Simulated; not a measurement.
# HfMg3: what symmetry allows forces and stress to be

```
Mg Hf
1.0
     3.02573    0.00000    0.00000
     0.00000    5.08932    0.00000
     0.00000    0.00000    5.79351
Mg Hf
3 1
Direct
  0.00000 0.00000 0.65809
  0.00000 0.51768 0.33285
  0.50000 0.50000 0.84918
  0.50000 0.00000 0.15988
```

Method: DFT PBE, scalar-relativistic, plane waves, PAW.

Cutoff 420 eV; k points 14×8×8 on the computed 4-atom cell (Γ-centred); Gaussian smearing, width 0.10 eV; no spin polarisation.

This distorted cell has space group Pm, with 2 operations.

Without a calculation: in which directions can each atom feel a force?

A force must be left unchanged by every operation that keeps its atom in place, so it lies in the space that those operations leave fixed. Atoms that the group maps onto each other feel forces of one size.
| atom | site symmetry | operations at the site | equivalent to atom | allowed force (Cartesian) |
| --- | --- | --- | --- | --- |
| Mg1 | m | 2 | 1 | in the plane normal to (1.00, 0.00, 0.00) |
| Mg2 | m | 2 | 2 | in the plane normal to (1.00, 0.00, 0.00) |
| Mg3 | m | 2 | 3 | in the plane normal to (1.00, 0.00, 0.00) |
| Hf4 | m | 2 | 4 | in the plane normal to (1.00, 0.00, 0.00) |

That leaves 8 independent force components of 12, tied by 2 conditions that the forces sum to zero, so 6 remain. A relaxation in this cell that keeps the symmetry moves the atoms in these directions alone.

And the stress tensor?

It must be invariant under the point group, which leaves 4 independent components: xz, xy vanish.

Do the computed values obey this?

Yes. Forces (eV/Å):
```
Mg1  0.000  0.089 -0.063
Mg2  0.000 -0.411  0.107
Mg3  0.000 -0.001  0.029
Hf4  0.000  0.323 -0.073
```

Stress (GPa, compression positive, xx yy zz yz xz xy): 0.41 0.34 -0.04 -0.40 0.00 0.00. The program imposes the same operations on density, forces and stress, so this confirms the analysis and is no independent test of the calculation.

Spin–orbit coupling is left out, which can shift energies with elements as heavy as these.

Run time: the PBE single point behind this (4 atoms in its input) needed 2.8 min (wall time) on one thread (processor not recorded). The command was `dft run input.yaml --threads 1 --pin off --max-ram 1331MiB --backend cpu --events-out ev --progress --plain --runs-dir out`. The program was a development build.
